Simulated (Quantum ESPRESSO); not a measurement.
# AlP (P6_3mc) in Quantum ESPRESSO: settings compared, part 3 of 3

Quantum ESPRESSO 7.5. Earlier steps stand in the parts before.

### 4 Band structure, r2SCAN

Contents of pw.in:

```
&CONTROL
  calculation = 'scf'
  prefix = 'pwscf'
  outdir = './tmp'
  pseudo_dir = './pseudo'
  tprnfor = .true.
  tstress = .true.
  disk_io = 'low'
/
&SYSTEM
  ibrav = 0
  celldm(1) = 8
  nat = 4
  ntyp = 2
  ecutwfc = 75
  nbnd = 24
  input_dft = 'r2scan'
  occupations = 'smearing'
  smearing = 'fd'
  degauss = 0.00367493
  nosym = .true.
/
&ELECTRONS
  conv_thr = 1d-08
  electron_maxstep = 120
  mixing_beta = 0.5
/
ATOMIC_SPECIES
P     30.9738 P_ONCV_PBE-1.2.upf
Al    26.9815 Al_ONCV_PBE-1.2.upf
CELL_PARAMETERS alat
  0.9126155447783   0.0000000000000   0.0000000000000
 -0.4563077724010   0.7903482456733   0.0000000000000
  0.0000000000000   0.0000000000000   1.4979488485480
ATOMIC_POSITIONS crystal
P      0.6666666667    0.3333333333    0.8749310000
P      0.3333333333    0.6666666667    0.3749310000
Al     0.6666666667    0.3333333333    0.5000690000
Al     0.3333333333    0.6666666667    0.0000690000
K_POINTS automatic
6 6 3 0 0 0
```

Contents of bands.in:

```
&CONTROL
  calculation = 'bands'
  prefix = 'pwscf'
  outdir = './tmp'
  pseudo_dir = './pseudo'
  disk_io = 'low'
  verbosity = 'high'
/
&SYSTEM
  ibrav = 0
  celldm(1) = 8
  nat = 4
  ntyp = 2
  ecutwfc = 75
  nbnd = 24
  input_dft = 'r2scan'
  occupations = 'smearing'
  smearing = 'fd'
  degauss = 0.00367493
  nosym = .true.
/
&ELECTRONS
  conv_thr = 1d-08
  electron_maxstep = 120
  mixing_beta = 0.5
  diago_full_acc = .true.
  startingwfc = 'random'
/
ATOMIC_SPECIES
P     30.9738 P_ONCV_PBE-1.2.upf
Al    26.9815 Al_ONCV_PBE-1.2.upf
CELL_PARAMETERS alat
  0.9126155447783   0.0000000000000   0.0000000000000
 -0.4563077724010   0.7903482456733   0.0000000000000
  0.0000000000000   0.0000000000000   1.4979488485480
ATOMIC_POSITIONS crystal
P      0.6666666667    0.3333333333    0.8749310000
P      0.3333333333    0.6666666667    0.3749310000
Al     0.6666666667    0.3333333333    0.5000690000
Al     0.3333333333    0.6666666667    0.0000690000
K_POINTS crystal
60
 0.0000000000  0.0000000000  0.0000000000 1
 0.0625000000  0.0000000000  0.0000000000 1
 0.1250000000  0.0000000000  0.0000000000 1
 0.1875000000  0.0000000000  0.0000000000 1
 0.2500000000  0.0000000000  0.0000000000 1
 0.3125000000  0.0000000000  0.0000000000 1
 0.3750000000  0.0000000000  0.0000000000 1
 0.4375000000  0.0000000000  0.0000000000 1
 0.5000000000  0.0000000000  0.0000000000 1
 0.4583333333  0.0833333333  0.0000000000 1
 0.4166666667  0.1666666667  0.0000000000 1
 0.3750000000  0.2500000000  0.0000000000 1
 0.3333333333  0.3333333333  0.0000000000 1
 0.2962962963  0.2962962963  0.0000000000 1
 0.2592592593  0.2592592593  0.0000000000 1
 0.2222222222  0.2222222222  0.0000000000 1
 0.1851851852  0.1851851852  0.0000000000 1
 0.1481481481  0.1481481481  0.0000000000 1
 0.1111111111  0.1111111111  0.0000000000 1
 0.0740740741  0.0740740741  0.0000000000 1
 0.0370370370  0.0370370370  0.0000000000 1
 0.0000000000  0.0000000000  0.0000000000 1
 0.0000000000  0.0000000000  0.1250000000 1
 0.0000000000  0.0000000000  0.2500000000 1
 0.0000000000  0.0000000000  0.3750000000 1
 0.0000000000  0.0000000000  0.5000000000 1
 0.0625000000  0.0000000000  0.5000000000 1
 0.1250000000  0.0000000000  0.5000000000 1
 0.1875000000  0.0000000000  0.5000000000 1
 0.2500000000  0.0000000000  0.5000000000 1
 0.3125000000  0.0000000000  0.5000000000 1
 0.3750000000  0.0000000000  0.5000000000 1
 0.4375000000  0.0000000000  0.5000000000 1
 0.5000000000  0.0000000000  0.5000000000 1
 0.4666666667  0.0666666667  0.5000000000 1
 0.4333333333  0.1333333333  0.5000000000 1
 0.4000000000  0.2000000000  0.5000000000 1
 0.3666666667  0.2666666667  0.5000000000 1
 0.3333333333  0.3333333333  0.5000000000 1
 0.3000000000  0.3000000000  0.5000000000 1
 0.2666666667  0.2666666667  0.5000000000 1
 0.2333333333  0.2333333333  0.5000000000 1
 0.2000000000  0.2000000000  0.5000000000 1
 0.1666666667  0.1666666667  0.5000000000 1
 0.1333333333  0.1333333333  0.5000000000 1
 0.1000000000  0.1000000000  0.5000000000 1
 0.0666666667  0.0666666667  0.5000000000 1
 0.0333333333  0.0333333333  0.5000000000 1
 0.0000000000  0.0000000000  0.5000000000 1
 0.5000000000  0.0000000000  0.5000000000 1
 0.5000000000  0.0000000000  0.3750000000 1
 0.5000000000  0.0000000000  0.2500000000 1
 0.5000000000  0.0000000000  0.1250000000 1
 0.5000000000  0.0000000000  0.0000000000 1
 0.3333333333  0.3333333333  0.0000000000 1
 0.3333333333  0.3333333333  0.1000000000 1
 0.3333333333  0.3333333333  0.2000000000 1
 0.3333333333  0.3333333333  0.3000000000 1
 0.3333333333  0.3333333333  0.4000000000 1
 0.3333333333  0.3333333333  0.5000000000 1
```

Potentials or basis: SG15 PBE 1.2.

The run is started by

```sh
> OMP_NUM_THREADS=1 mpirun -n 2 pw.x -nk 2 -in pw.in > pw.out
> OMP_NUM_THREADS=1 mpirun -n 2 pw.x -nk 2 -in bands.in > bands.out
```

pw.out:

```text
This program is part of the open-source Quantum ESPRESSO suite
     for quantum simulation of materials; please cite
         "P. Giannozzi et al., J. Phys.:Condens. Matter 21 395502 (2009);
         "P. Giannozzi et al., J. Phys.:Condens. Matter 29 465901 (2017);
         "P. Giannozzi et al., J. Chem. Phys. 152 154105 (2020);
     in publications or presentations arising from this work. More details at

     IMPORTANT: XC functional enforced from input :
     Exchange-correlation= R2SCAN
                           (   0   0   0   0   0 497 498)
     Any further DFT definition will be discarded
     Please, verify this is what you really want

     K-points division:     npool     =       2
     Subspace diagonalization in iterative solution of the eigenvalue problem:
     a serial algorithm will be used

     G-vector sticks info
     --------------------
     sticks:   dense  smooth     PW     G-vecs:    dense   smooth      PW
     Sum        1099    1099    337                48493    48493    8125

     Using Slab Decomposition

     bravais-lattice index     =            0
     lattice parameter (alat)  =       8.0000  a.u.
     unit-cell volume          =     553.1887 (a.u.)^3
     number of atoms/cell      =            4
     number of atomic types    =            2
     number of electrons       =        32.00
     number of Kohn-Sham states=           24
     kinetic-energy cutoff     =      75.0000  Ry
     charge density cutoff     =     300.0000  Ry
     scf convergence threshold =      1.0E-08
     mixing beta               =       0.5000
     number of iterations used =            8  plain     mixing
     Exchange-correlation= R2SCAN
                           (   0   0   0   0   0 497 498)

     celldm(1)=   8.000000  celldm(2)=   0.000000  celldm(3)=   0.000000
     celldm(4)=   0.000000  celldm(5)=   0.000000  celldm(6)=   0.000000

     crystal axes: (cart. coord. in units of alat)
               a(1) = (   0.912616   0.000000   0.000000 )
               a(2) = (  -0.456308   0.790348   0.000000 )
               a(3) = (   0.000000   0.000000   1.497949 )

     reciprocal axes: (cart. coord. in units 2 pi/alat)
               b(1) = (  1.095752  0.632633 -0.000000 )
               b(2) = (  0.000000  1.265265  0.000000 )
               b(3) = (  0.000000 -0.000000  0.667580 )

[... 104 lines left out ...]

     Initial potential from superposition of free atoms

     starting charge      31.7921, renormalised to      32.0000
     Starting wfcs are random

     Self-consistent Calculation

     iteration #  1     ecut=    75.00 Ry     beta= 0.50
     Davidson diagonalization with overlap
     ethr =  1.00E-02,  avg # of iterations =  8.5

     total energy              =    -303.47133151 Ry
     estimated scf accuracy    <      68.48279678 Ry
[... 50 lines left out ...]
     iteration #  9     ecut=    75.00 Ry     beta= 0.50
     Davidson diagonalization with overlap
     ethr =  5.20E-10,  avg # of iterations =  1.9

     End of self-consistent calculation

          k = 0.0000 0.0000 0.0000 (  6051 PWs)   bands (ev):

  -100.1836-100.1836 -59.3626 -59.3622 -59.3589 -59.3589 -59.3588 -59.3588
    -5.9969  -4.2789   0.3731   5.1964   5.1964   6.0348   6.1486   6.1486
     9.0258   9.9436  10.8756  10.8756  11.3861  12.4643  12.4643  13.8142
[... 291 lines left out ...]
  -100.1836-100.1836 -59.3624 -59.3624 -59.3592 -59.3591 -59.3591 -59.3590
    -4.1916  -3.7745   0.7172   1.1920   3.0912   3.8122   3.9984   4.9326
     9.3438  10.3770  10.5959  11.3723  11.8542  13.8094  14.5388  15.1313

          k =-0.5479-0.1054-0.2225 (  6081 PWs)   bands (ev):

  -100.1836-100.1836 -59.3624 -59.3624 -59.3592 -59.3591 -59.3591 -59.3590
    -4.1916  -3.7745   0.7172   1.1920   3.0912   3.8122   3.9983   4.9326
     9.3438  10.3770  10.5959  11.3723  11.8542  13.8094  14.5388  15.1313

          k =-0.5479 0.1054 0.0000 (  6083 PWs)   bands (ev):

  -100.1836-100.1836 -59.3625 -59.3623 -59.3592 -59.3591 -59.3591 -59.3590
    -4.3895  -3.5640   0.9077   1.8158   2.5336   3.0818   4.2802   4.4610
     9.3852  10.1980  11.8194  11.9019  13.0168  13.7418  13.8308  15.0741

          k =-0.5479 0.1054 0.2225 (  6081 PWs)   bands (ev):

  -100.1836-100.1836 -59.3624 -59.3624 -59.3592 -59.3591 -59.3591 -59.3590
    -4.1916  -3.7745   0.7172   1.1920   3.0912   3.8122   3.9983   4.9326
     9.3438  10.3770  10.5959  11.3723  11.8542  13.8094  14.5388  15.1313

          k =-0.5479 0.1054-0.2225 (  6081 PWs)   bands (ev):

  -100.1836-100.1836 -59.3624 -59.3624 -59.3592 -59.3591 -59.3591 -59.3590
    -4.1916  -3.7745   0.7172   1.1920   3.0912   3.8122   3.9984   4.9326
     9.3438  10.3770  10.5959  11.3723  11.8542  13.8095  14.5388  15.1314

          k =-0.5479-0.9489 0.0000 (  6064 PWs)   bands (ev):
[... 7 lines left out ...]
  -100.1836-100.1836 -59.3624 -59.3624 -59.3592 -59.3592 -59.3590 -59.3589
    -4.1471  -3.7816   0.4175   0.8662   3.6717   4.1647   4.7251   4.8309
     8.6191   8.8252  10.3645  10.5541  12.4849  14.2476  15.2122  16.9361

     the Fermi energy is     7.2852 ev

!    total energy              =    -303.59585885 Ry
     estimated scf accuracy    <          2.8E-09 Ry
     smearing contrib. (-TS)   =      -0.00000000 Ry
     internal energy E=F+TS    =    -303.59585885 Ry

     The total energy is F=E-TS. E is the sum of the following terms:
     one-electron contribution =    -209.95941034 Ry
     hartree contribution      =      91.03392784 Ry
     xc contribution           =     -38.33425994 Ry
     ewald contribution        =    -146.33611641 Ry

     convergence has been achieved in   9 iterations

     Forces acting on atoms (cartesian axes, Ry/au):

     atom    1 type  1   force =    -0.00000048   -0.00000007   -0.00008341
     atom    2 type  1   force =     0.00000024    0.00000041   -0.00008357
     atom    3 type  2   force =    -0.00000010   -0.00000023    0.00007936
     atom    4 type  2   force =     0.00000034   -0.00000011    0.00008762

     Total force =     0.000167     Total SCF correction =     0.000093
     SCF correction compared to forces is large: reduce conv_thr to get better values

     Computing stress (Cartesian axis) and pressure

          total   stress  (Ry/bohr**3)                   (kbar)     P=        8.83
   0.00005843   0.00000000   0.00000000            8.60        0.00        0.00
   0.00000000   0.00005842  -0.00000000            0.00        8.59       -0.00
   0.00000000  -0.00000000   0.00006328            0.00       -0.00        9.31

=------------------------------------------------------------------------------=
   JOB DONE.
=------------------------------------------------------------------------------=
```

bands.out:

```text
This program is part of the open-source Quantum ESPRESSO suite
     for quantum simulation of materials; please cite
         "P. Giannozzi et al., J. Phys.:Condens. Matter 21 395502 (2009);
         "P. Giannozzi et al., J. Phys.:Condens. Matter 29 465901 (2017);
         "P. Giannozzi et al., J. Chem. Phys. 152 154105 (2020);
[... 666 lines left out ...]
    -3.7411  -3.7411   0.7687   0.7687   2.6045   2.6045   4.8813   4.8814
     9.6898   9.6898  11.2758  11.2759  13.8382  13.8382  14.1663  14.1663

=------------------------------------------------------------------------------=
   JOB DONE.
=------------------------------------------------------------------------------=
```

Run time: 8.2 min. Hardware: 2 MPI ranks of Arm Neoverse V1, shared host; peak memory 0.36 GiB.

Results:

```yaml
Free_energy: -4130.6321 eV
Pressure: 0.9 GPa
Band_gap_on_the_k_mesh: 2.30 eV, indirect (least direct gap 2.88 eV)
Band_gap_along_the_path: 2.30 eV, indirect (least direct gap 2.88 eV)
```

Forces on the atoms (eV/Å):
```
P    0.000  0.000 -0.002
P    0.000  0.000 -0.002
Al   0.000  0.000  0.002
Al   0.000  0.000  0.002
```

Levels at the corners of the path, in eV from the valence-band top:
```
point  band 13  band 14  band 15  band 16  band 17  band 18  band 19  band 20
    Γ    -0.95    -0.11     0.00     0.00     2.88     3.79     4.73     4.73
    M    -3.61    -2.25    -2.07    -0.87     2.30     3.75     4.43     5.18
    K    -4.22    -2.66    -2.66    -2.51     2.54     6.64     6.67     6.67
    Γ    -0.95    -0.11     0.00     0.00     2.88     3.79     4.73     4.73
    A    -0.52    -0.52    -0.52    -0.52     3.73     3.73     5.23     5.23
    L    -1.70    -1.70    -1.68    -1.68     2.69     2.69     3.70     3.70
    H    -3.54    -3.54    -1.27    -1.27     3.54     3.54     5.13     5.13
    A    -0.52    -0.52    -0.52    -0.52     3.73     3.73     5.23     5.23
    L    -1.70    -1.70    -1.68    -1.68     2.69     2.69     3.70     3.70
    M    -3.61    -2.25    -2.07    -0.87     2.30     3.75     4.43     5.18
    K    -4.22    -2.66    -2.66    -2.51     2.54     6.64     6.67     6.67
    H    -3.54    -3.54    -1.27    -1.27     3.54     3.54     5.13     5.13
```

Caveat: the potentials were made for another functional, which shifts forces and pressure.

### 5 Overview

```tsv
level	potentials or basis	k mesh	cutoff (eV)	form of the LDA correlation	SCF threshold	symmetry	gap on the mesh (eV)	pressure (GPa)
LDA	GBRV 1.5 LDA	8 × 8 × 4	612	PZ81	8e-10 Ry	-	1.79	-1.9
PBEsol	GBRV 1.5 PBEsol	8 × 8 × 4	612	-	8e-10 Ry	-	1.82	-0.3
r2SCAN	SG15 PBE 1.2	6 × 6 × 3	1020	-	1e-08 Ry	off	2.30	0.9
```

Alike in all rows: task band structure; no spin polarisation; cell as given; smearing fermi-dirac 0.05 eV.

Caveats: some levels on the path didn't converge (some runs); the potentials were made for another functional, which shifts forces and pressure (some runs).

Total energies depend on the potentials used, so only differences within one code and one set of settings carry meaning.
